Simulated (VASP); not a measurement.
Here is a VASP 6.6.1 calculation.

File INCAR:

```
PREC = Accurate
ENCUT = 520
EDIFF = 1E-7
ISMEAR = 0
SIGMA = 0.05
LREAL = F
LASPH = T
NELM = 60
ALGO = Fast
ISIF = 4
LWAVE = F
LCHARG = F
LDIPOL = T
IDIPOL = 3
DIPOL = 0.5 0.5 0.500
GGA = PE
IVDW = 12
IBRION = 2
NSW = 100
EDIFFG = -0.003
```

The input KPOINTS:

```
Automatic mesh
0
Gamma
  12 12 1
```

The input POSCAR:

```
GaS
1.0
    3.5850000000      0.0000000000      0.0000000000
   -1.7925000000      3.1047010700      0.0000000000
    0.0000000000      0.0000000000     30.3999999760
Ga S
4 4
Direct
    0.3333333330      0.6666666670      0.3317434209
    0.3333333330      0.6666666670      0.4133223682
    0.6666666670      0.3333333330      0.5866776318
    0.6666666670      0.3333333330      0.6682565791
    0.6666666670      0.3333333330      0.2960526318
    0.6666666670      0.3333333330      0.4490131574
    0.3333333330      0.6666666670      0.5509868426
    0.3333333330      0.6666666670      0.7039473682
```

Potentials or basis: VASP PAW PBE potentials, release 64 (Ga_d, S).

The run is started by

```console
$ cat potpaw_PBE.64/Ga_d/POTCAR potpaw_PBE.64/S/POTCAR > POTCAR
$ mpirun -np 1 vasp_std > vasp.out
```

Problem. What does it give for the energy gained by relaxing?

Solution. 1.0 meV/atom.

Problem. Estimate the band gap on the k mesh.

Solution. 2.10 eV, indirect (least direct gap 2.23 eV).

Problem. What does it give for the dispersion energy per atom?

Solution. -0.241 eV.

Final structure:
```
Ga S
1.0
     3.58910    0.00000    0.00000
    -1.79455    3.10825    0.00000
     0.00000    0.00000   30.33059
Ga S
4 4
Direct
  0.33333 0.66667 0.33213
  0.33333 0.66667 0.41290
  0.66667 0.33333 0.58710
  0.66667 0.33333 0.66787
  0.66667 0.33333 0.29605
  0.66667 0.33333 0.44885
  0.33333 0.66667 0.55115
  0.33333 0.66667 0.70395
```

The PBE+D3(BJ) relaxation behind this (8 atoms in its input) took 55 min of wall time on one MPI rank of Intel Xeon Platinum 8488C (Sapphire Rapids). The host was shared, so the time is rough.
